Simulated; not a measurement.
Theory: DFT PBE, scalar-relativistic, plane waves, PAW. All cells share a 420 eV cutoff and Γ-centred k meshes spaced at most about 0.3 Å⁻¹ (about 0.25 or finer for metals, 2π included). No spin polarisation.

These are static total energies at zero pressure.

Compare these two cells of TiMo, each relaxed at this level.

A.

```xyz
2
Lattice="1.5920 -2.3315 0.0000 1.5920 2.3315 0.0000 0.0000 0.0000 4.2990" Properties=species:S:1:pos:R:3 pbc="T T T"
Ti    1.5920    0.0000    2.1495
Mo    0.0000    0.0000    0.0000
```

B.

```xyz
2
Lattice="2.8211 0.0000 0.0000 -1.4106 2.4432 0.0000 0.0000 0.0000 4.7605" Properties=species:S:1:pos:R:3 pbc="T T T"
Ti    1.4106    0.8144    0.0000
Mo    0.0000    0.0000    2.3802
```

Question: Which is lower in energy, and by how much?

Answer: A is lower, by 299 meV/atom. A has Ti and Mo ordered on bcc sites, space group Cmmm (No. 65), 16.0 Å³/atom and no gap on its mesh; B has Ti and Mo ordered on hcp sites, space group P-6m2 (No. 187), 16.4 Å³/atom and no gap. Counting all near atoms (those within 1.25 times the shortest distance at each site; a plus sign parts nearer from farther groups), A has Ti 8+6, Mo 8+6 and B has Ti 12, Mo 12. In A, around Ti lie 4 Mo at 2.67 Å, 4 Ti at 2.82 Å, 4 Mo at 3.17 Å and 2 Ti at 3.18 Å; Mo is surrounded by 4 Ti at 2.67 Å, 4 Mo at 2.82 Å, 4 Ti at 3.17 Å and 2 Mo at 3.18 Å. In B, around Ti lie 6 Ti at 2.82 Å and 6 Mo at 2.88 Å; Mo is surrounded by 6 Mo at 2.82 Å and 6 Ti at 2.88 Å. Origin: A, reached from a Materials Project cell; B, invented. Shaken at random and relaxed again, A came back. Checks on A: no imaginary mode at Γ (other wave vectors untested).

Cells without such a test can be saddle points.
